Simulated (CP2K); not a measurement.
Al2O3:

```xyz
10
Lattice="5.5639 0.0000 0.0000 2.8412 4.7838 0.0000 0.0000 0.0000 4.9245" Properties=species:S:1:pos:R:3 pbc="T T T"
Al    0.9764    1.5721    4.5885
Al    6.5548    4.7471    4.5885
Al    1.8503    0.0367    2.1263
Al    7.4287    3.2117    2.1263
O     3.4378    3.7357    2.4088
O     1.5316    1.6321    2.8933
O     6.2198    4.3003    2.8933
O     2.1853    0.4835    0.4310
O     6.8735    3.1517    0.4310
O     4.9674    1.0481    4.8711
```

Measurements of this composition are mostly on another form, of space group No. 167.

Base run:

| Quantity | Value |
| --- | --- |
| Program | CP2K 2026.2 |
| Functional | OLYP |
| Potentials or basis | POTENTIAL_UZH Al GTH-PBE-q3, O GTH-PBE-q6; DZVP-MOLOPT-PBE-GTH basis |
| Density cutoff | 11565 eV |
| k mesh | 4 × 4 × 4 |
| Occupations | fermi-dirac, width 0.05 eV |
| Spin | no spin polarisation |

Its results: band gap on the k mesh 4.83 eV, direct; pressure 2.8 GPa.

**Question.** After a change of settings the same cell gave: band gap on the k mesh 4.26 eV, direct; pressure 3.5 GPa. Which change was it?
A. functional from OLYP to PBEsol
B. functional from OLYP to r2SCAN
C. functional from OLYP to optB88-vdW

**Answer.** A.

Caveats: the potentials were made for another functional, which shifts forces and pressure; the basis of atomic orbitals isn't converged, which shifts pressures, moduli and gaps.

Runs at the PBE level aren't shown here.

Run times: 6 timed runs behind this (inputs of 10 atoms) needed 83 s to 3.4 min of wall time each (median 1.7 min), on one thread of Intel Xeon 6975P-C (Granite Rapids). Among them: PBEsol band structure, 83 s; optB88-vdW single point, 1.8 min; OLYP single point, 2.2 min; r2SCAN band structure, 3.4 min. Each time covers all that its run computed. The hosts were shared with other jobs, which can slow a run.
